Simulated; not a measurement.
## GaIr (Pm-3m)

The calculation used DFT PBE, scalar-relativistic, plane waves, PAW.

Settings: cutoff 420 eV, Γ-centred mesh 14×14×14 on the computed 2-atom cell, Gaussian smearing of 0.10 eV; no spin polarisation.

The structure is relaxed at this level of theory with its symmetry kept. Whether it is the stable form of this composition wasn't checked.

```
Ga Ir
1.0
     3.05641    0.00000    0.00000
     0.00000    3.05641    0.00000
     0.00000    0.00000    3.05641
Ga Ir
1 1
Direct
  0.00000 0.00000 0.00000
  0.50000 0.50000 0.50000
```

Problem. Formation energy from the elements' standard states (uncorrected)?

Solution. -0.362 eV/atom.

Problem. Density of states at the Fermi level?

Solution. 0.47 states/eV per cell.

Problem. Löwdin character within 0.5 eV of the Fermi level?

Solution. Ir 5d 68 %, Ga 4p 17 %, Ga 4s 8 %.

Problem. Bulk modulus?

Solution. 217 GPa.

Problem. Its pressure derivative?

Solution. 5.0.

Problem. Bader charges (e)?

Solution. Ga (1 in the cell) 0.80, Ir (1 in the cell) -0.80.

Spin-orbit coupling is left out, which matters for the bands of heavy elements.

Time and hardware: 10 of the runs behind this took 1.9 to 32 s of wall time each (median 5.3 s), on 1 to 4 threads of AMD EPYC 9R45 (Zen 5), where recorded. Some hosts were shared, and the program was a development build.
